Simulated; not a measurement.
Space group Imma (No. 74). a = 5.247 Å, b = 9.551 Å, c = 8.885 Å, α = 90.00°, β = 90.00°, γ = 90.00°
```
atom site symmetry x y z
  Si    8h m..  0.0000  0.0846  0.8448
   O    4e mm2  0.5000  0.7500  0.3807
   O    8g       .2.  0.7500  0.0428  0.7500
   O    4a     2/m..  0.0000  0.0000  0.0000
```

Equation of state of this SiO2 structure (not necessarily the ground state), with shape and atoms relaxed at each volume where symmetry leaves them free. Level of theory: DFT r2SCAN, scalar-relativistic, plane waves, PAW.

Settings: cutoff 500 eV, Γ-centred mesh 6×6×6 on the computed 12-atom cell, Gaussian smearing of 0.02 eV; no spin polarisation.

```json
{"V (Å³/atom)": "16.326", "E − E(largest V) (meV/atom)": "-35.41", "P (GPa)": "1.00", "gap on mesh (eV)": "6.14"}
{"V (Å³/atom)": "16.883", "E − E(largest V) (meV/atom)": "-38.63", "P (GPa)": "0.84", "gap on mesh (eV)": "6.14"}
{"V (Å³/atom)": "17.439", "E − E(largest V) (meV/atom)": "-41.28", "P (GPa)": "0.66", "gap on mesh (eV)": "6.15"}
{"V (Å³/atom)": "17.996", "E − E(largest V) (meV/atom)": "-43.19", "P (GPa)": "0.41", "gap on mesh (eV)": "6.16"}
{"V (Å³/atom)": "18.552", "E − E(largest V) (meV/atom)": "-43.93", "P (GPa)": "0.00", "gap on mesh (eV)": "6.18"}
{"V (Å³/atom)": "19.109", "E − E(largest V) (meV/atom)": "-41.24", "P (GPa)": "-1.85", "gap on mesh (eV)": "6.18"}
{"V (Å³/atom)": "19.665", "E − E(largest V) (meV/atom)": "-29.90", "P (GPa)": "-4.69", "gap on mesh (eV)": "6.12"}
{"V (Å³/atom)": "20.408", "E − E(largest V) (meV/atom)": "0.00", "P (GPa)": "-8.14", "gap on mesh (eV)": "5.97"}
```

Question: Does one Birch–Murnaghan curve describe these points?

Answer: Not well: the fit leaves 1.20 meV/atom rms, which suggests a change of structure or state along the series.

This form isn't the usual stable structure of the compound.

Wall time of the runs with 12 atoms in the input, where recorded: r2SCAN cell relaxation, 44 s; r2SCAN fixed-volume relaxation (7 runs), 56 to 75 s each. They ran on 2 threads of AMD EPYC 9R45 (Zen 5). Launch command: `dft run input.yaml --threads 2 --pin off --max-ram 5120MiB --backend cpu --events-out ev --progress --plain --runs-dir out`. Each time covers all that its run computed. The hosts were shared with other jobs. The program was a development build.
